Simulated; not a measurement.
V: the effect of functional

The system is V.

```
V
1.0
    -1.53428    1.53428    1.53428
     1.53428   -1.53428    1.53428
     1.53428    1.53428   -1.53428
V
1
Direct
  0.00000 0.00000 0.00000
```

The cell isn't the ideal one: volume scaled by 1.04.

Alike in all runs:

| Quantity | Value |
| --- | --- |
| Program | unnamed code |
| Task | single point |
| Potentials or basis | all-electron LAPW, scalar-relativistic |
| Cutoff | 250 eV (chosen from the basis error) |
| Basis error allowed | 0.001 eV/atom |
| k mesh | 12 × 12 × 12 |
| Occupations | fermi-dirac, width 0.05 eV |
| Spin | collinear spin, ferromagnetic start |
| Starting moments | [2.0] μB |

```csv
functional,pressure (GPa),moment (μB)
LDA,-22.7,0.00
PBEsol,-17.4,0.00
r2SCAN,?,?
```

Problem. What does the run with functional r2SCAN give?

Solution. Pressure -12.4 GPa; moment 0.59 μB.

Caveats: the starting moments weren't kept (some runs).

Wall time of the runs: LDA single point, 5.3 s; PBEsol single point, 8.3 s; r2SCAN single point, 18 s. They ran on 2 threads of Arm Neoverse V2. This isn't a like-for-like benchmark. The hosts were shared with other jobs. The program was a development build.
